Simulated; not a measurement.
Ge2Mo: the effect of functional

Ge2Mo:

```
Mo Ge
1.0
    -1.69266    1.69266    4.17347
     1.69266   -1.69266    4.17347
     1.69266    1.69266   -4.17347
Mo Ge
1 2
Direct
  0.00000 0.00000 0.00000
  0.33833 0.33833 0.00000
  0.66167 0.66167 0.00000
```

The cell comes from a database or a generator and needn't be the stable form of this composition.

The cell isn't the ideal one: volume scaled by 1.06.

Alike in all runs:

```yaml
Program: an electronic-structure code
Task: single point
Potentials_or_basis: all-electron LAPW, scalar-relativistic
Basis_error_allowed: 0.002 eV/atom
k_mesh: 11 × 11 × 11
Occupations: fermi-dirac, width 0.05 eV
Spin: no spin polarisation
```

```csv
functional,cutoff,pressure (GPa),largest force (eV/Å)
LDA,227 eV (chosen from the basis error),-14.0,0.17
PBEsol,227 eV (chosen from the basis error),?,?
r2SCAN,226 eV (chosen from the basis error),-9.2,0.17
```

Question: What does the run with functional PBEsol give?

Answer: Pressure -10.9 GPa; largest force 0.10 eV/Å.

Wall-clock times with 3 atoms in the input: PBEsol single point, 27 s on 2 threads of Arm Neoverse V2; LDA single point, 30 s on 2 threads of Arm Neoverse V1; r2SCAN single point, 35 s on 2 threads of Arm Neoverse V1. Each time covers all that its run computed. The hosts were shared, and the program was a development build.
